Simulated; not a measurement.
## CrBr2: the effect of functional

Crystal: CrBr2.

```
Br Cr
1.0
     3.81811   -1.86697    0.00000
     3.81811    1.86697    0.00000
    -0.74110    0.00000    6.59276
Br Cr
2 1
Direct
  0.35423 0.35423 0.76677
  0.64577 0.64577 0.23323
  0.00000 0.00000 0.00000
```

The cell is a database's computed one.

The cell isn't the ideal one: volume scaled by 1.06.

Alike in all runs:

| Property | Result |
| --- | --- |
| Program | unnamed code |
| Task | single point |
| Potentials or basis | all-electron LAPW, scalar-relativistic |
| Cutoff | 238 eV (chosen from the basis error) |
| Basis error allowed | 0.002 eV/atom |
| k mesh | 8 × 8 × 4 |
| Occupations | fermi-dirac, width 0.05 eV |
| Spin | collinear spin, ferromagnetic start |
| Starting moments | [0.0, 0.0, 3.0] μB |

**Question.** One run gave: gap on the mesh 0.43 eV; pressure -4.0 GPa; largest force 0.73 eV/Å. Which functional did it use?
A. PBEsol
B. LDA
C. r2SCAN

**Answer.** A.

```csv
functional,gap on the mesh (eV),pressure (GPa),largest force (eV/Å)
LDA,0.29,-5.6,0.90
PBEsol,0.43,-4.0,0.73
r2SCAN,1.12,-2.6,0.47
```

Caveats: this functional lacks dispersion, which binds the layers, so the pressure and a relaxed spacing across them are unreliable (some runs).

A k mesh can miss the band edges.

Wall time of the runs with 3 atoms in the input: PBEsol single point, 30 s; LDA single point, 37 s; r2SCAN single point, 46 s. They ran on 4 threads of Intel Xeon Platinum 8259CL (Skylake/Cascade Lake). The times give a sense of scale, and aren't a controlled comparison. The hosts were shared with other jobs. The program was a development build.
